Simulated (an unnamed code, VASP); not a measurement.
# Cross-check of CaGe2Pd2 between VASP and the unnamed code

Wanted: the spread between two codes on one cell, functional and k mesh. The structure shown comes from an earlier run, which isn't shown and may have moved the atoms alone.

Method: plane waves, with VASP 6.6.1 beside it; LDA, in the unnamed code.

## 1. The structure

The structure is tetragonal, space group I4/mmm (No. 139). The conventional cell has a = 4.147 Å, b = 4.147 Å, c = 10.309 Å, α = 90.00°, β = 90.00°, γ = 90.00°. Nearest to Ca lie 8 Ge at 3.18 Å and 8 Pd at 3.31 Å. Nearest to Ge lie 1 Ge at 2.46 Å and 4 Pd at 2.47 Å and 4 Ca at 3.18 Å. Nearest to Pd lie 4 Ge at 2.47 Å and 4 Pd at 2.93 Å and 4 Ca at 3.31 Å. Farther neighbours are not listed.

## 2. The unnamed code: elastic constants, LDA

The unnamed code runs on its default PAW (the set named soft_2) files.

Elastic constants are differences of stresses under small strains, so they test the stress and the mesh.

input.yaml

```yaml
crystal:
  lattice:
    - [-2.0734408522, 2.0734408522, 5.154516724]
    - [2.0734408522, -2.0734408522, 5.154516724]
    - [2.0734408522, 2.0734408522, -5.154516724]
  atoms:
    - { symbol: Ca, position: [0.0, 0.0, 0.0] }
    - { symbol: Ge, position: [0.3804956585, 0.3804956585, 0.0] }
    - { symbol: Ge, position: [0.6195043415, 0.6195043415, 0.0] }
    - { symbol: Pd, position: [0.75, 0.25, 0.5] }
    - { symbol: Pd, position: [0.25, 0.75, 0.5] }
kpoints:
  mp_grid: { grid: [4, 4, 4] }
hamiltonian:
  xc: lda
scf:
  occupations: { method: methfessel_paxton, width: 0.25 }
output:
  forces: true
  stress: true
  eigenvalues: true
elastic:
  mode: relaxed_ion
  stencil: two_point
  amplitude: 0.01
```

On the command line:

```sh
$ dft run input.yaml --threads 4 --pin off --max-ram 16384MiB --backend cpu --events-out ev --progress --plain --runs-dir out
```

Numbers of over 12 decimals in the logs are rounded to 6 here.

Output:

```text
Engine: dft, x86_64-unknown-linux-gnu
Pseudopotentials: kind: paw
Pseudopotential: Ca, paw, valence charge 10, recommended cutoff 420 eV (normal), Ca.paw
Pseudopotential: Ge, paw, valence charge 14, recommended cutoff 420 eV (normal), Ge.paw
Pseudopotential: Pd, paw, valence charge 18, recommended cutoff 420 eV (normal), Pd.paw
Functional definition: SPW92
  exchange = slater_x
  correlation = pw_c
Crystal: 5 atoms, lattice volume = 88.640 Å³
Basis set: ecut = 420 eV, 1693 PW (Γ)
Bands: 45, of which v1, the nominal top of the filled ones, is band 37 counted from 1 (36 counted from 0)
Symmetry: 16 space group operations
Space group: I4/mmm (ITA 139), of the structure as read, at distance tolerance 4.5e-5 Å
k-points: 13 of 64
Non-local potential: Ca, projectors of the file, l = 0: 3, l = 1: 2, l = 2: 2
Non-local potential: Ge, projectors of the file, l = 0: 2, l = 1: 2, l = 2: 3, l = 3: 1
Non-local potential: Pd, projectors of the file, l = 0: 2, l = 1: 2, l = 2: 2, l = 3: 1
PAW form: soft (Blöchl's): semilocal exchange-correlation on the pseudo side does not see the compensation charge
PAW frozen core: Ca, regenerated for the run's functional, and the local potential with it (the file was generated under x = pbe(κ = 0.804, μ = 0.219515), c = pbe(β = 0.066725))
PAW frozen core: Ge, regenerated for the run's functional, and the local potential with it (the file was generated under x = pbe(κ = 0.804, μ = 0.219515), c = pbe(β = 0.066725))
PAW frozen core: Pd, regenerated for the run's functional, and the local potential with it (the file was generated under x = pbe(κ = 0.804, μ = 0.219515), c = pbe(β = 0.066725))
PAW one-centre angular grid: Ca, 110 points (default); XC on 64 Gauss nodes
PAW one-centre angular grid: Ge, 590 points (default); XC on 64 Gauss nodes
PAW one-centre angular grid: Pd, 590 points (default); XC on 64 Gauss nodes
Initial density: superposition of atomic densities (neutral atoms: chi_scale 0, normalization atom), corrected by the library's trained network
Initial wavefunctions: pseudopotential atomic-orbital guess
Functional: x = slater, c = lda
SCF iter   1: F=—  HF=-23897.014547 eV  |F-HF|=—  |Δ(HF+E_count)|=         —  Δρ=8.83e-3  dr2=6.52e-2  ethr=1.77e-3  ⟨swp⟩=6.9  Hψ=2354  notcnv=0
preconditioner: auto → Resta (q_TF=auto, 2.647 Å⁻¹)  ε∞=4.1  [insulator: Δε(μ)=0.169 eV  Ē_g=16.761 eV  σ=0.250 eV  W_gap=0.51  n_scr=32 (ndim 8)  ℏωp=29.5 eV  f_vac=0.000  D(μ)=2.72/eV (n_scr^D=14)  ε∞_Penn≈4.1]
SCF iter   2: F=—  HF=-23897.002142 eV  |F-HF|=—  |Δ(HF+E_count)|=   1.24e-2  S|Δr|=    0.00e0  Δρ=3.66e-3  dr2=1.28e-2  ethr=8.81e-5  ⟨swp⟩=2.4  Hψ=900  notcnv=0  defer=1
SCF iter   3: F=—  HF=-23896.999872 eV  |F-HF|=—  |Δ(HF+E_count)|=   2.27e-3  S|Δr|=    0.00e0  Δρ=7.78e-4  dr2=2.61e-4  ethr=1.72e-5  ⟨swp⟩=2.0  Hψ=711  notcnv=0  defer=1
SCF iter   4: F=—  HF=-23896.999824 eV  |F-HF|=—  |Δ(HF+E_count)|=   4.79e-5  S|Δr|=    0.00e0  Δρ=2.25e-4  dr2=3.59e-5  ethr=3.53e-7  ⟨swp⟩=2.0  Hψ=925  notcnv=0  defer=1
SCF iter   5: F=—  HF=-23896.999804 eV  |F-HF|=—  |Δ(HF+E_count)|=   1.97e-5  S|Δr|=    0.00e0  Δρ=6.43e-5  dr2=3.12e-6  ethr=4.85e-8  ⟨swp⟩=2.0  Hψ=924  notcnv=0  defer=1
SCF iter   6: F=—  HF=-23896.999813 eV  |F-HF|=—  |Δ(HF+E_count)|=   8.20e-6  S|Δr|=    0.00e0  Δρ=2.28e-5  dr2=4.43e-7  ethr=4.22e-9  ⟨swp⟩=2.0  Hψ=922  notcnv=0  defer=1
SCF iter   7: F=—  HF=-23896.999812 eV  |F-HF|=—  |Δ(HF+E_count)|=   4.29e-8  S|Δr|=    0.00e0  Δρ=5.29e-6  dr2=2.48e-8  ethr=5.99e-10  ⟨swp⟩=2.0  Hψ=908  notcnv=0  defer=1
SCF iter   8: F=—  HF=-23896.999812 eV  |F-HF|=—  |Δ(HF+E_count)|=   2.45e-9  S|Δr|=    0.00e0  Δρ=7.02e-7  dr2=4.24e-10  ethr=3.35e-11  ⟨swp⟩=2.0  Hψ=747  notcnv=0  defer=1
SCF iter   9: F=—  HF=-23896.999812 eV  |F-HF|=—  |Δ(HF+E_count)|=  3.27e-11  S|Δr|=    0.00e0  Δρ=1.22e-7  dr2=1.26e-11  ethr=5.74e-13 (applied; sched 1.00e-12)  ⟨swp⟩=2.0  Hψ=927  notcnv=0  defer=1
SCF iter  10: F=—  HF=-23896.999812 eV  |F-HF|=—  |Δ(HF+E_count)|=  3.64e-12  S|Δr|=    0.00e0  Δρ=2.25e-8  dr2=5.68e-13  ethr=1.71e-14 (applied; sched 1.00e-12)  ⟨swp⟩=2.5  Hψ=802  notcnv=0  defer=27
[...]
SCF 1 converged in 11 iterations: F = -23896.999812 eV  dr2 = 1.73e-14
  greatest PAW one-centre occupation: 0.998 electrons in one spin orbital (limit 2), on the Ge atom at site 2 (counted from 0), in its partial waves of l = 2
relax step   1: F+E_penalty+E_count = -23896.99981246 eV  Δ(F+E_penalty+E_count) = +0.000e0 eV  max|allowed force component| = 1.115e-3 eV/Å  Δτ_max = 0.0000 Å  (11 SCF iters, accepted)
Initial density: handed on by an earlier stage of this run
[...]
SCF iter   2: F=—  HF=-23896.998233 eV  |F-HF|=—  |Δ(HF+E_count)|=   7.52e-9  S|Δr|=    0.00e0  Δρ=6.26e-6  dr2=1.78e-8  ethr=5.85e-11  ⟨swp⟩=1.0  Hψ=774  notcnv=0  defer=1
SCF iter   3: F=—  HF=-23896.998233 eV  |F-HF|=—  |Δ(HF+E_count)|=   3.45e-9  S|Δr|=    0.00e0  Δρ=7.50e-7  dr2=1.07e-9  ethr=2.40e-11  ⟨swp⟩=2.0  Hψ=1276  notcnv=0  defer=1
SCF iter   4: F=—  HF=-23896.998233 eV  |F-HF|=—  |Δ(HF+E_count)|=  2.00e-10  S|Δr|=    0.00e0  Δρ=3.76e-7  dr2=2.36e-10  ethr=1.45e-12  ⟨swp⟩=2.0  Hψ=1282  notcnv=0  defer=1
[...]
SCF iter   2: F=-23896.998233 eV  HF=-23896.998233 eV  |F-HF|=3.64e-12  |Δ(HF+E_count)|=  3.64e-12  S|Δr|=    0.00e0  Δρ=2.57e-9  dr2=1.02e-14  ethr=1.00e-12  ⟨swp⟩=4.1  Hψ=2461  notcnv=0
SCF 42 converged in 2 iterations: F = -23896.998233 eV  dr2 = 1.02e-14
SCF converged after 10 iterations
Stability not checked: this state was not tested for a lower state beside it, because cold or Methfessel-Paxton smearing, or corrected tetrahedra, fill the levels in a way that the test cannot read (fill_not_monotonic; see scf.lower_state_search)
Free energy (F): -23896.999813 eV
Harris-Foulkes:  -23896.999813 eV  (|F-HF|=3.64e-12)
Internal energy: -23897.007280 eV  (E = F + TS)
E sigma→0 (E₀):  -23897.001679 eV
Entropy (-TS):   0.007467 eV (1.493 meV/atom)
Fermi energy:    13.958230 eV
--- Per-component energies (eV) ---
  E_band       = -750.378813
  E_kinetic    = 1535.739637
  E_local      = -10087.885180  (includes V_loc(G=0)·N_el)
  E_nonlocal   = 1355.631065
  E_hartree    = 4270.183791
  E_xc         = -625.476056
  E_vxc        = -728.836226  (∫ρ·V_xc dr)
  E_paw        = -11945.487407  (= ΣΔE_a)
  E_vpaw       = -1365.396776  (= ΣTr[D̂ρ^β])
  E_aug_tail   = 0.001083  (compensation charges beyond the density's cutoff)
  E_ewald      = -8405.175498
  E_core_change = 5.461286  (= ΣΔE_core)
  E_smearing   = 0.007467  (= −TS)
  E_closure    = 0.000000  (closes the sum)
  Σ components = -23896.999813   (vs F -23896.999813, Δ=0.00e0)
--- Forces (eV/Å), atoms counted from 1 ---
  atom   1  Ca     0.00000000    -0.00000000    -0.00000000
  atom   2  Ge     0.00000000    -0.00000000    -0.00000004
  atom   3  Ge    -0.00000000    -0.00000000     0.00000004
  atom   4  Pd     0.00000000     0.00000000    -0.00000000
  atom   5  Pd    -0.00000000     0.00000000     0.00000000
  max |Σ_I F_I| component: 1.39e-17 eV/Å
--- Stress (GPa, compression-positive) ---
        0.003945      -0.000000       0.000000
       -0.000000       0.003945      -0.000000
        0.000000      -0.000000       0.011615
  P = ⅓ Tr σ = 0.0065 GPa (0.065 kbar)
--- Band table (eV; the first three rows and the last of 13) ---
  k-point 0: bands = [... 33 lower, 11.5826, 12.4922, 13.2828, 13.2828, 14.7513, 15.7010, 15.7010, 17.0291, ... 4 higher]
  k-point 1: bands = [... 33 lower, 11.1100, 11.6415, 12.6137, 13.1338, 13.5966, 14.0952, 17.7020, 17.8417, ... 4 higher]
  k-point 2: bands = [... 33 lower, 11.1792, 11.1944, 11.7987, 13.0137, 13.1210, 13.5365, 16.5476, 18.0820, ... 4 higher]
  k-point 12: bands = [... 33 lower, 12.4922, 12.8777, 12.8777, 14.3393, 15.4825, 16.5240, 17.2702, 17.3886, ... 4 higher]
--- Elastic constants: 4 strain directions × 2 members + reference (group order 16) ---
  dense FFT box of the reference and of every strained cell: 40×40×40
  strains applied: 11, 33, 23, 12; error gains: componentwise 1.00 (the most a stress slope's error grows in a printed constant), spectral 1.41 (1 for all six strains in a standard setting)
  reference relaxed by the batch: 3 steps; max|allowed force component| 1.12e-3 eV/Å at the deck's positions, 3.64e-8 at the last accepted step, 4.38e-8 by the solve of record
  largest displacement 5.9e-5 Å; the constants are those of the deck's cell at these positions:
  atoms:
    - { symbol: Ca, position: [0, 0, 0] }
    - { symbol: Ge, position: [0.380501, 0.380501, 0] }
    - { symbol: Ge, position: [0.619499, 0.619499, 0] }
    - { symbol: Pd, position: [0.75, 0.250000, 0.5] }
    - { symbol: Pd, position: [0.250000, 0.75, 0.5] }
  C = ∂σ_k/∂η_j (tension-positive GPa; Voigt order 11 22 33 23 13 12):
       150.750     79.826     91.402      0.000     -0.000      0.000
        79.826    150.750     91.402     -0.000     -0.000      0.000
        91.604     91.604    174.131     -0.000     -0.000     -0.000
         0.000     -0.000     -0.000     40.263      0.000      0.000
         0.000     -0.000     -0.000     -0.000     40.263      0.000
         0.000      0.000     -0.000      0.000      0.000     57.424
  reference stress σ⁰ (GPa):     -0.004     -0.004     -0.012      0.000     -0.000      0.000
  C* (energy form; C + prestress term) asymmetry max|C*_kj − C*_jk| = 1.942e-1 GPa — a small one proves nothing (zero by symmetry where the batch's group is 432, −43m or m−3m); a large one is finite-difference/SCF noise where every solve meets its electron count
  moduli (Voigt/Reuss/Hill, GPa): K = 111.25/109.97/110.61   G = 41.78/40.39/41.08   E = 109.67   ν = 0.335
  mechanically stable: yes (min eigenvalue of sym C = 40.26 GPa)
  strain η (Voigt 11):  stress-route row diagonal C_11 = 150.75 GPa, energy-path curvature d²(F+E_count+ΔE)/dδ²/Ω₀ = 151.00 GPa
         δ    σ_11 (GPa)             F (eV)   n_scf  n_hpsi   n_pw
    -1.000e-2      -1.5309      -23896.9955841       2    6012   1726   relax 6 steps, max|allowed force component| 7.65e-7 eV/Å
     1.000e-2       1.4841      -23896.9956934       2    6007   1762   relax 4 steps, max|allowed force component| 2.17e-6 eV/Å
  strain η (Voigt 33):  stress-route row diagonal C_33 = 174.13 GPa, energy-path curvature d²(F+E_count+ΔE)/dδ²/Ω₀ = 174.27 GPa
         δ    σ_33 (GPa)             F (eV)   n_scf  n_hpsi   n_pw
    -1.000e-2      -1.8094      -23896.9948172       2    4305   1734   relax 3 steps, max|allowed force component| 3.06e-7 eV/Å
     1.000e-2       1.6733      -23896.9951244       2    4256   1782   relax 3 steps, max|allowed force component| 4.42e-6 eV/Å
  strain η (Voigt 23):  stress-route row diagonal C_44 = 40.26 GPa, energy-path curvature d²(F+E_count+ΔE)/dδ²/Ω₀ = 40.28 GPa
         δ    σ_23 (GPa)             F (eV)   n_scf  n_hpsi   n_pw
    -1.000e-2      -0.4026      -23896.9986938       2    7974   1752   relax 5 steps, max|allowed force component| 4.16e-5 eV/Å
     1.000e-2       0.4026      -23896.9986938       2    7992   1752   relax 5 steps, max|allowed force component| 1.45e-6 eV/Å
  strain η (Voigt 12):  stress-route row diagonal C_66 = 57.42 GPa, energy-path curvature d²(F+E_count+ΔE)/dδ²/Ω₀ = 57.54 GPa
         δ    σ_12 (GPa)             F (eV)   n_scf  n_hpsi   n_pw
    -1.000e-2      -0.5742      -23896.9982326       2    5941   1744   relax 2 steps, max|allowed force component| 2.18e-5 eV/Å
     1.000e-2       0.5742      -23896.9982326       2    5875   1744   relax 2 steps, max|allowed force component| 8.12e-9 eV/Å
```

Run time: 47 s. Hardware: 4 threads of Intel Xeon Platinum 8259CL at 2.50GHz (Skylake/Cascade Lake), shared host; peak memory 0.55 GiB.

(Continued in part 2 of 2.)

[Lines on the potential files, build, host, timing and source positions are cut from VASP's logs without a mark.]

[Logs are printed without paths, hosts, clocks, repeated set-up lines and the standing remarks that a program may print on its own settings, such as how far it seeks lower states.]

[Hosts, paths, dates, database ids (printed as entryN), source tags and the programs' standing remarks are cut or masked in the printed files.]

[VASP runs that did not converge can be left out without a line of their own.]
